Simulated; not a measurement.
# GdCo3B2

Method: r²SCAN, scalar-relativistic; collinear spin; PAW, 500 eV, Γ-centred 8×8×10 mesh, 0.05 eV Gaussian smearing. The datasets are the program's generated set soft_2.

```
Gd Co B
1.0
     5.06915    0.00000    0.00000
    -2.53457    4.37891    0.00000
     0.00000    0.00000    2.93297
Gd Co B
1 3 2
Direct
  0.00000 0.00000 0.00000
  0.50000 0.00000 0.50000
  0.50000 0.50000 0.50000
  0.00000 0.50000 0.50000
  0.33310 0.66620 0.00000
  0.66690 0.33380 0.00000
```

The chain of runs began from a cell as deposited in COD, expanded in volume.

Magnetic state: ferrimagnetic, site spin moments Gd 7.08; Co 0.56, -0.62 μB.

The cell is relaxed to zero pressure at this level.

The cell has space group Cmmm (read at 0.01 Å). In it the stress is -0.04, -0.03, 0.07, 0.00, 0.00, 0.00 GPa, so the shape isn't fully relaxed, and the largest force component 0.001 eV/Å. Each change below starts from this cell, without further relaxation. Stress is in GPa, positive in compression, in the order xx, yy, zz, yz, xz, xy; energies are counted from the cell above and are free energies with the smearing's entropy, which match forces and stress in a metal.

Question: One atom was moved along a Cartesian axis, and these forces appeared. Which atom, and about how far?
```
atom  Fx (eV/Å)      Fy      Fz
 Gd1      0.000   0.000   0.000
 Co2      0.000   0.058   0.264
 Co3      0.050  -0.029   0.269
 Co4     -0.050  -0.029   0.269
  B5      0.000  -0.001  -0.959
  B6      0.000   0.000   0.157
```

Answer: Atom 5 (B) is moved by 0.08 Å along z; the energy changes by 38.3 meV per cell.

Question: What stress follows from an engineering strain of -2 % in zz, atoms carried along?

Answer: 2.81, 2.82, 6.87, 0.00, 0.00, 0.00 GPa; the energy changes by 27.9 meV per cell.
The change of the stress over the strain gives a clamped-atom stiffness of about 340 GPa for this component, a secant value that lies under the elastic constant in tension and over it in compression, by several per cent for each per cent of strain.
In a harmonic crystal the energy would rise by V(½Cε² − σ₀ε), with σ₀ the stress of the unstrained cell, = 28.2 meV, which matches.

Question: All atoms and the cell are disturbed at random:
```xyz
6
Lattice="5.0733 -0.0007 -0.0368 -2.5373 4.3424 0.0000 -0.0213 -0.0124 2.9198" Properties=species:S:1:pos:R:3 pbc="T T T"
Gd    0.0177   -0.0432   -0.0650
Co    2.5203   -0.0292    1.4688
Co    1.2189    2.2735    1.4929
Co   -1.2681    2.1607    1.4527
B    -0.0106    2.8651    0.0062
B     2.5620    1.4379   -0.0496
```
Give the energy change, the stress and the forces.

Answer: 216.6 meV per cell; stress 2.51, 5.55, 3.92, 1.54, 1.72, -0.29 GPa. Spin moments: Gd 7.04; Co 0.51, -0.60, -0.62 μB.
```tsv
atom	Fx (eV/Å)	Fy	Fz
Gd1	0.016	0.573	0.577
Co2	-0.320	1.107	-0.383
Co3	1.175	-1.794	-0.569
Co4	-0.451	-0.185	-0.080
B5	-0.086	0.266	0.011
B6	-0.334	0.034	0.444
```

Without a U the 4f levels of Gd lie too near the Fermi level, so their share of the states there, and what hangs on it, is overstated. No spin–orbit coupling, a notable omission for heavy elements. The run wasn't fully tested for a lower electronic state. Site moments are of spin, integrated over atomic spheres.

Run times: 4 timed runs behind this (inputs of 6 atoms) took 27 to 89 s of wall time each, on 4 threads of AMD EPYC 9B45 (Zen 5). Launch command: `dft run input.yaml --threads 4 --pin off --max-ram 8192MiB --backend cpu --events-out ev --progress --plain --runs-dir out`. The hosts were shared, and the program was a development build.
